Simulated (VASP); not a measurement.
# MgSe (strained database structure): one PBE single-point calculation in two programs

```
Mg Se
1.0
     0.00000    2.97354    2.97354
     3.02915    0.00000    2.97354
     3.02915    2.97354    0.00000
Mg Se
1 1
Direct
  0.00000 0.00000 0.00000
  0.25000 0.25000 0.25000
```

The two codes use different PAW datasets and cutoffs. VASP's cell holds 8 valence electrons and the unnamed code's 26. The unnamed code's stress includes a Pulay correction; VASP's doesn't.

Cutoffs: 520 eV in VASP, 420 eV in the unnamed code. k meshes: 8×8×8 and 8×8×8.

|  | VASP | unnamed code |
| --- | --- | --- |
| gap between bands v and c | 2.54 eV | 2.55 eV |
| least direct gap | 2.54 eV | 2.55 eV |
| pressure | 0.2 GPa | 0.2 GPa |

Band v is the last that the valence electrons fill when counted band by band, and c is the next. Levels in eV from the top of v, the unnamed code:

```
point    v−1      v     c   c+1
    Γ   0.00   0.00  2.55  7.06
    X  -1.13  -1.12  3.43  4.82
    K  -1.89  -0.90  4.27  6.26
    L  -0.42  -0.33  4.15  6.83
    W  -1.84  -1.37  5.11  6.94
```

VASP:

| point | v−1 | v | c | c+1 |
| --- | --- | --- | --- | --- |
| Γ | 0.00 | 0.00 | 2.54 | 7.04 |
| X | -1.13 | -1.12 | 3.43 | 4.80 |
| K | -1.90 | -0.91 | 4.26 | 6.25 |
| L | -0.42 | -0.33 | 4.14 | 6.81 |
| W | -1.84 | -1.38 | 5.10 | 6.93 |

The PBE single point behind this (2 atoms in its input) took 33 s on one MPI rank of Intel Xeon Platinum 8488C. Launch command: `mpirun -np 1 vasp_std`. The host was shared with other jobs.
